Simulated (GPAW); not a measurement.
AlAs: dielectric tensor with GLLB-SC

**Measured values to compare with.**

A printed reference work, textbook reports, for a bulk crystal of AlAs: high-frequency dielectric constant 8.16.

AlAs:

```
As Al
1.0
     0.00000    2.83040    2.83040
     2.83040    0.00000    2.83040
     2.83040    2.83040    0.00000
As Al
1 1
Direct
  0.75000 0.75000 0.75000
  0.00000 0.00000 0.00000
```

```json
{
  "Program": "GPAW 26.7.0",
  "Task": "dielectric tensor",
  "Functional": "GLLB-SC",
  "Potentials or basis": "the program's PAW data sets (release 1.2.1) made for this functional",
  "Cutoff": "400 eV",
  "Basis": "pw",
  "k mesh": "7 × 7 × 7",
  "Occupations": "fermi-dirac, width 0.001 eV",
  "Spin": "no spin polarisation",
  "Response ecut": "80 eV",
  "Maxiter": "150",
  "Response k mesh": "20 × 20 × 20",
  "Response bands": "24",
  "Kernels": "[\"RPA\"]",
  "Coarser k mesh": "20 × 20 × 20"
}
```

| Quantity | Value |
| --- | --- |
| Band gap on the k mesh, Kohn-Sham part alone | 1.80 eV, indirect (least direct gap 2.55 eV) |
| Electronic dielectric tensor (diagonal) | 7.43 |

Electronic dielectric tensor:
```
7.43 0.00 0.00
0.00 7.43 0.00
0.00 0.00 7.43
```

It took 110 s on 1 thread of Arm Neoverse V1 (shared host), peak memory 0.38 GiB.

A measured high-frequency dielectric constant of AlAs is 8.16 (a printed reference work, textbook); the calculated 7.43 misses it by -8.9 %.

Caveat: a model potential gives levels but no total energy; the long-wavelength limit can be off by a per cent or two; response on these states lacks terms of the Hamiltonian.
